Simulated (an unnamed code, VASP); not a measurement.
# One calculation of InAs, two programs

```
In As
1.0
     4.31140    0.00000    0.00000
    -2.15570    3.73378    0.00000
     0.00000    0.00000    7.08879
In As
2 2
Cartesian
  0.0000 2.4892 0.0042
  2.1557 1.2446 3.5486
  0.0000 2.4892 2.6577
  2.1557 1.2446 6.2021
```

Measurements of this composition are mostly on another form, of space group No. 216.

Alike in both runs: task single point; functional PBE; k mesh 7 × 7 × 4; occupations gaussian, width 0.014 eV; no spin polarisation.

|  | VASP | unnamed code |
| --- | --- | --- |
| version | VASP 6.6.1 | unnamed code |
| potentials or method | VASP PAW PBE potentials, release 64 (In_d, As) | unnamed-code PAW |
| plane-wave cutoff (eV) | 520 | 420 |
| valence electrons in the cell | 36 | 56 |

|  | VASP | unnamed code | unnamed code less VASP |
| --- | --- | --- | --- |
| gap on the k mesh at the Fermi level (eV) | none | none | - |
| pressure (GPa) | 2.0 | 2.0 | -0.06 |
| rms of the force components (eV/Å) | 0.006 | 0.006 | 0.0000 |

Atom by atom the forces differ by 0.000 eV/Å (rms over components). A gap of «none» marks a metal or a gap that the smearing closes. The two sets of potentials don't hold the same shells in valence.

Caveats: this crystal is a semiconductor, whose small gap the functional closes, so the metal is an error of the method.

How long it took:

- unnamed code: 9.3 s of wall time on 2 threads of an Intel Xeon at 2.5 GHz (Skylake/Cascade Lake), started by `dft run input.yaml --threads 2 --pin off --max-ram 5632MiB --backend cpu --events-out ev --progress --plain --runs-dir out`.

Each run was timed once on a shared host, so it is rough. A run may also have computed things that aren't shown. The unnamed code was a development build.
